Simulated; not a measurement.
# Ni: a scan of SCF settings

System: Ni, a measured crystal structure (space group Fm-3m); the cell holds 1 atom. Source: COD entry 2100658; it may be a high-temperature, high-pressure or metastable form.

```xyz
1
Lattice="0.0000 1.7659 1.7659 1.7659 0.0000 1.7659 1.7659 1.7659 0.0000" Properties=species:S:1:pos:R:3 pbc="T T T"
Ni    0.0000    0.0000    0.0000
```

Numbers behind element symbols give the atom's place in this list.

Level of theory: DFT, r2SCAN, PAW, plane waves, scalar-relativistic in a development build ahead of 0.2.0.

```
Plane-wave cutoff : 500 eV
k-point mesh      : 14×14×14 (Γ-centred)
Occupations       : Fermi–Dirac smearing, 0.1 eV
Spin              : collinear, starting moments Ni1 2.00 μB
```

The total moment includes the space between the atomic spheres.

The starting density is a sum of atomic densities. β is the mixing step of the charge; the magnetisation has a step of its own, which the program sets unless it is named.

r2SCAN tends to overstate moments and magnetic energies in itinerant metals. With one magnetic atom in the cell its copies can only be parallel; orders in a larger cell may lie lower. Only one magnetic start was run, with no search, so the state need not be the lowest.

Launched as:
```sh
dft run input.yaml --threads 2 --pin off --max-ram 5120MiB --backend cpu --events-out ev --progress --plain --runs-dir out
```

Machine: 2 threads of Arm Neoverse V1 (shared host).

Each row changes the named settings. The search for lower states is off throughout, and rows that name a mixer don't switch to direct minimisation unless they say so. “A, then B” is a new run with the settings A changed by B. Counts include iterations that the program adds to test a close or to solve more bands, and some failed runs stop two short of their limit.

```csv
settings,iteration limit,outcome,wall time (s),result against the default run
default SCF settings,default,converged in 15 iterations,5.7,reference
tetrahedron occupations,60,converged in 14 iterations,4.8,"free energy shifted by +21.5 meV/atom, zero-width estimate shifted by +0.8 meV/atom, pressure -9.2 GPa against -8.7"
1 band beyond the filled ones,60,converged in 15 iterations,4.4,the same free energy
"linear mixing, β 0.3, no preconditioner",60,converged in 37 iterations,9,the same free energy
"linear mixing, β 0.2, no preconditioner",60,converged in 56 iterations,12,the same free energy
"linear mixing, β 0.05, no preconditioner",60,not converged after 60 iterations,10,slow
"linear mixing, β 0.05, no preconditioner, then iteration limit raised to 200",200,not converged after 200 iterations,32,slow
"linear mixing, β 0.05, no preconditioner, then β raised to 0.5",60,not converged after 60 iterations,26,cycles
"linear mixing, β 0.05, no preconditioner, then mixing history raised to 8",60,converged in 21 iterations,5.9,the same free energy
"linear mixing, β 0.05, no preconditioner, then a switch to direct minimisation allowed after 20 iterations, with a limit of 60",60,converged in 25 iterations,11,the same free energy
"Fermi–Dirac width 0.0005 eV, no switch to direct minimisation",60,converged in 16 iterations,5.3,"free energy shifted by +21.5 meV/atom, zero-width estimate shifted by +0.8 meV/atom, pressure -8.9 GPa against -8.7"
iteration limit 8,8,not converged after 8 iterations,2.7,cut off early
"iteration limit 8, then iteration limit raised to 200",200,converged in 15 iterations,4.5,the same free energy
"Anderson, β 0.8, history 12, no preconditioner",60,converged in 15 iterations,4.9,the same free energy
```

With the default settings (Broyden mixing, preconditioner none) the run converges, spin-polarised, site moments Ni1 0.83 μB, total 0.76 μB per cell, no gap on the k-mesh. At the default threshold and band count the same state takes 15 iterations at best (“default SCF settings”) and 56 at worst (“linear mixing, β 0.2, no preconditioner”). 4 of 14 runs gave no result.
